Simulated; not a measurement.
**PbS: a prediction, then the measurements**

Method: DFT PBE+D3(BJ), scalar-relativistic, plane waves, PAW.

Settings: cutoff 420 eV, Γ-centred mesh 10×10×10 on the computed 2-atom cell, Gaussian smearing of 0.02 eV; no spin polarisation.

Relaxed structure, symmetry kept:

```xyz
2
Lattice="0.0000 2.9679 2.9679 2.9679 0.0000 2.9679 2.9679 2.9679 0.0000" Properties=species:S:1:pos:R:3 pbc="T T T"
Pb    0.0000    0.0000    0.0000
S     2.9679    2.9679    2.9679
```

| Item | Value |
| --- | --- |
| Space group | Fm-3m (No. 225) |
| Volume per atom | 26.14 Å³ |
| Kohn–Sham band gap | 0.36 eV, direct at L |
| Löwdin character of the top 1 eV of the valence band | S 3p 69 %, Pb 6s 19 %, Pb 6p 9 % |
| Löwdin character of the lowest 1 eV of the conduction band | Pb 6p 69 %, S 3s 15 %, S 3p 10 %, unprojected 4 % |
| Electron masses at the edge by Cartesian direction of the standard setting (m_e; degenerate bands sorted by energy; no spin-orbit coupling) | x: 0.15; y: 0.15; z: 0.15 |
| Hole masses at the edge by Cartesian direction of the standard setting (m_e; degenerate bands sorted by energy; no spin-orbit coupling) | x: 0.13; y: 0.13; z: 0.13 |
| Bulk modulus | 56 GPa |
| Its pressure derivative | 4.7 |
| Electronic dielectric constant xx, yy, zz of the standard setting (independent particles) | 17.8, 17.8, 17.8 |
| Bader charges (e) | Pb (1 in the cell) 1.00, S (1 in the cell) -1.00 |

Spin-orbit coupling is left out, which matters for the bands of heavy elements.

**Experimental background.**

From a printed reference work, textbook, for a bulk crystal of PbS at 300 K: lattice constant a 5.9362 Å.

From a printed reference work, monograph, for a bulk crystal of PbS at 300 K: high-frequency dielectric constant 17.2.

A measured lattice constant a of PbS is 5.9362 Å (300 K; a printed reference work, textbook); the calculated 5.936 Å misses it by 0.0 %. The calculation is for 0 K without zero-point motion. A measured high-frequency dielectric constant of PbS is 17.2 (300 K; a printed reference work, monograph); the calculated 17.80 misses it by +3.5 %. Local fields are left out.

Run times: 12 of the runs behind this (inputs of 2 atoms) needed 1.6 to 26 s of wall time each (median 1.9 s), on one thread of Arm Neoverse V2. For example: PBE+D3(BJ) single point (8 runs), 1.6 to 11 s each; PBE+D3(BJ) cell relaxation, 5.7 s. Launch command: `dft run input.yaml --threads 1 --pin off --max-ram 2560MiB --backend cpu --events-out ev --progress --plain --runs-dir out`. This isn't a like-for-like benchmark. The hosts were shared with other jobs. The program was a development build.
